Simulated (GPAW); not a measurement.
The system is HfC.

```xyz
2
Lattice="0.0000 2.3250 2.3250 2.3250 0.0000 2.3250 2.3250 2.3250 0.0000" Properties=species:S:1:pos:R:3 pbc="T T T"
Hf    2.3250    2.3250    2.3250
C     0.0000    0.0000    0.0000
```

| Property | Result |
| --- | --- |
| Program | GPAW 26.7.0 |
| Task | relaxation of cell and atoms |
| Functional | PBEsol |
| Potentials or basis | PAW data sets generated in the run's folder for this functional |
| Cutoff | 800 eV |
| Basis | pw |
| k mesh | 10 × 10 × 10 |
| Occupations | fermi-dirac, width 0.05 eV |
| Spin | no spin polarisation |

At the start: pressure -5.3 GPa; volume 12.57 Å³/atom.

How do energy, volume and symmetry change on relaxing?

Over 3 steps the energy falls by 4.3 meV/atom and the volume is 12.29 Å³/atom (-2.2 %); space group Fm-3m (No. 225, to 0.05 Å).

The path:
```csv
step,energy change (eV),largest force (eV/Å),pressure (GPa),volume (Å³)
1,0.0000,0.0000,-5.31,25.14
2,-0.0057,0.0000,-3.20,24.91
3,-0.0085,0.0000,0.07,24.59
```

Final structure:
```xyz
2
Lattice="0.0000 2.3079 2.3079 2.3079 0.0000 2.3079 2.3079 2.3079 0.0000" Properties=species:S:1:pos:R:3 pbc="T T T"
Hf    2.3079    2.3079    2.3079
C     0.0000    0.0000    0.0000
```

Caveat: the real-space grid changes only in steps as the cell moves.

The PBEsol cell relaxation behind this (2 atoms in its input) took 75 s of wall time on one thread of Arm Neoverse V1. The host was shared with other jobs.
